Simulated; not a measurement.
# TaC (Fm-3m): equation of state with a fit, by script

Where is the equilibrium volume of TaC (Fm-3m), and how stiff is it? A script is to give an equation of state with a fit; the system is TaC (Fm-3m).

The COD entry's cell or inner coordinates are ideal or old and differ from later refinements, so a difference from it is no clean test against experiment.

Computed with the Python package of the program. Level of theory: DFT r2SCAN, plane waves, PAW.

**What is known from experiment.**

Rietveld refinement of X-ray data from a commercial powder gives $a = 4.4557 \pm 0.0001$ Å at room temperature [1]. A 150 nm sputtered (111) film on sapphire, annealed at 1600 °C, is slightly rhombohedral, with a cell angle of 89.7° [2]; this describes the supported film, not the bulk cubic phase.

Magnetic susceptibility places the superconducting transition at 10.3 K both in loose powder [1] and in a flux-grown single crystal [3]. An s-wave fit to the crystal's specific heat gives a lower 9.7 K [3]. A 3 nm epitaxial (111) film on 4H-SiC has its resistive transition at 9.1 K, which the source considers consistent with stoichiometric cubic TaC [4]. Carbon vacancies, common in this carbide, lower the transition temperature.

The normal-state electronic specific-heat coefficient is $3.1 \pm 0.8$ mJ mol$^{-1}$ K$^{-2}$ for pressed powder [1]. The crystal gives 2.21 mJ mol$^{-1}$ K$^{-2}$, from a fit that left the coefficient free in case part of the sample was not superconducting [3]. Electron-phonon coupling raises this coefficient above the bare band-structure value by a factor $1+\lambda$.

The coupling constant $\lambda$, derived from the McMillan formula with $\mu^* = 0.13$, is $0.65 \pm 0.03$ for the powder [1] and 0.986 for the crystal [3]. With nearly equal transition temperatures, the difference lies in the Debye temperatures used; the larger $\lambda$ rests on a resistive one that is unusually low for so stiff a carbide, and is therefore doubtful.

Sources

[1] "Superconductivity and topological aspects of the rock-salt carbides NbC and TaC" (2020, arXiv:2006.02321)
[2] "Designing low-cost TaC virtual substrates for $Al_xGa_{1-x}N$ epitaxy" (2022, arXiv:2208.11769)
[3] "Superconductivity in centrosymmetric topological superconductor candidate TaC" (2021, arXiv:2102.02003)
[4] "Bottom-up growth of monolayer honeycomb SiC" (2023, arXiv:2301.06498)

The runs below aren't set against these values.

### Step 1. The structure

The structure is cubic, space group Fm-3m (No. 225). The conventional cell has a = 4.446 Å, b = 4.446 Å, c = 4.446 Å, α = 90.00°, β = 90.00°, γ = 90.00°. Ta (site symmetry m-3m) has 6 C at 2.22 Å as nearest neighbours. Around C (site symmetry m-3m) lie 6 Ta at 2.22 Å.

No structure file is read: the coordinates are typed or built in the script.

### Step 2. The code

run_eos.py

```python
import dft as az
import numpy as np
from pymatgen.analysis.eos import EOS

VECTORS = np.array([
    [0.0, 2.223, 2.223],
    [2.223, 0.0, 2.223],
    [2.223, 2.223, 0.0],
])
SITES = [
    ("Ta", [0.0, 0.0, 0.0]),
    ("C", [0.5, 0.5, 0.5]),
]


def on_lattice(cell):
    crystal = az.Crystal(lattice=az.Lattice.of(cell))
    for symbol, position in SITES:
        crystal = crystal.atom(symbol, position)
    return crystal

volumes, energies, pressures = [], [], []
for scale in np.linspace(0.92, 1.08, 7):
    cell = VECTORS * scale ** (1 / 3)
    job = (
        on_lattice(cell).calculation()
        .basis(45 * az.Ry)
        .occupations("Fermi-Dirac", width=0.1)
        .functional(az.Functional.R2SCAN)
        .pseudopotentials("paw")
        .kpoints(13, 13, 13)
        .stress()
    )
    summary = job.run().report
    volumes.append(abs(np.linalg.det(cell)) / len(SITES))
    energies.append(summary["free_energy_ev"] / len(SITES))
    pressures.append(np.trace(summary["stress_gpa"]) / 3)
    print(f"V = {volumes[-1]:8.4f} A^3/atom  F = {energies[-1]:.5f} eV/atom  P = {pressures[-1]:8.3f} GPa")

for form in ["murnaghan", "vinet", "birch_murnaghan"]:
    fit = EOS(eos_name=form).fit(volumes, energies)
    print(f"{form:18s} V0 {fit.v0:8.4f} A^3/atom  B0 {fit.b0_GPa:7.1f} GPa  B1 {fit.b1:5.2f}")
```

### Step 3. The input behind the calls

The package turns the script's settings into the engine's input (first run):

```yaml
crystal:
  lattice:
    - [0.0, 2.162064960684517, 2.162064960684517]
    - [2.162064960684517, 0.0, 2.162064960684517]
    - [2.162064960684517, 2.162064960684517, 0.0]
  atoms:
    - { symbol: Ta, position: [0.0, 0.0, 0.0] }
    - { symbol: C, position: [0.5, 0.5, 0.5] }
basis:
  ecutwfc: 612.25619053473
kpoints:
  mp_grid:
    grid: [13, 13, 13]
hamiltonian:
  xc: r2scan
  pseudopotentials:
    kind: paw
scf:
  occupations:
    method: fermi_dirac
    width: 0.1
output:
  stress: true
```

### Step 4. Launch

On the command line:

```
python run_eos.py
```

The log of the run:

```text
V =  10.1066 A^3/atom  F = -5098.57851 eV/atom  P =   38.812 GPa
V =  10.3996 A^3/atom  F = -5098.63702 eV/atom  P =   25.493 GPa
V =  10.6925 A^3/atom  F = -5098.67278 eV/atom  P =   13.881 GPa
V =  10.9855 A^3/atom  F = -5098.68869 eV/atom  P =    3.751 GPa
V =  11.2784 A^3/atom  F = -5098.68728 eV/atom  P =   -5.088 GPa
V =  11.5714 A^3/atom  F = -5098.67077 eV/atom  P =  -12.800 GPa
V =  11.8643 A^3/atom  F = -5098.64107 eV/atom  P =  -19.526 GPa
murnaghan          V0  11.1054 A^3/atom  B0   338.2 GPa  B1  4.09
vinet              V0  11.1049 A^3/atom  B0   339.1 GPa  B1  4.18
birch_murnaghan    V0  11.1050 A^3/atom  B0   338.9 GPa  B1  4.15
```

Run time: 35 s. Hardware: 1 thread of Arm Neoverse V2, shared host; peak memory 0.58 GiB.

### Step 5. Inputs of later runs

The engine's inputs for some of the other runs:

Run 5, against run 1:

```diff
@@ -3,3 +3,3 @@
-    - [0.0, 2.162064960684517, 2.162064960684517]
-    - [2.162064960684517, 0.0, 2.162064960684517]
-    - [2.162064960684517, 2.162064960684517, 0.0]
+    - [0.0, 2.2425869123214865, 2.2425869123214865]
+    - [2.2425869123214865, 0.0, 2.2425869123214865]
+    - [2.2425869123214865, 2.2425869123214865, 0.0]
```

Run 6, against run 1:

```diff
@@ -3,3 +3,3 @@
-    - [0.0, 2.162064960684517, 2.162064960684517]
-    - [2.162064960684517, 0.0, 2.162064960684517]
-    - [2.162064960684517, 2.162064960684517, 0.0]
+    - [0.0, 2.261837526974775, 2.261837526974775]
+    - [2.261837526974775, 0.0, 2.261837526974775]
+    - [2.261837526974775, 2.261837526974775, 0.0]
```

Run 7, against run 1:

```diff
@@ -3,3 +3,3 @@
-    - [0.0, 2.162064960684517, 2.162064960684517]
-    - [2.162064960684517, 0.0, 2.162064960684517]
-    - [2.162064960684517, 2.162064960684517, 0.0]
+    - [0.0, 2.2807659176773782, 2.2807659176773782]
+    - [2.2807659176773782, 0.0, 2.2807659176773782]
+    - [2.2807659176773782, 2.2807659176773782, 0.0]
```

### Step 6. What each run gave

One row for each of the 7 runs:

| run | volume (Å³/atom) | energy from run 4 (meV/atom) | pressure (GPa) | SCF cycles | CPU time (s) |
| --- | --- | --- | --- | --- | --- |
| 1 | 10.107 | 110.17 | 38.81 | 7 | 4.7 |
| 2 | 10.400 | 51.67 | 25.49 | 7 | 4.4 |
| 3 | 10.693 | 15.91 | 13.88 | 7 | 4.7 |
| 4 | 10.985 | 0.00 | 3.75 | 7 | 4.6 |
| 5 | 11.278 | 1.41 | -5.09 | 8 | 4.8 |
| 6 | 11.571 | 17.92 | -12.80 | 8 | 5 |
| 7 | 11.864 | 47.61 | -19.53 | 7 | 4.7 |

Energies are free energies F = E - TS of the smeared occupations. 

### Step 7. Summary of results

| quantity | value |
| --- | --- |
| runs compared | 7 |
| range of energy | 110.17 meV/atom |
| lowest point, volume (Å³/atom) | 10.985 |
| equilibrium volume (fit) | 11.11 Å³/atom |
| bulk modulus (fit) | 339 GPa |

**Reading.** A third-order Birch-Murnaghan fit through the 7 points has its minimum at 11.11 Å³ an atom, 1.1 % above the typed cell, with a bulk modulus of 339 GPa and dB/dP = 4.2. From that minimum the energy rises by 111.6 meV an atom on the compressed side and 49.0 meV on the expanded side. The run is spin-unpolarised. Of the deposited cell: the entry's cell lengths or inner coordinates differ somewhat from later room-temperature determinations. Pressure is positive in compression. Spin-orbit coupling, which matters for elements this heavy, is left out.
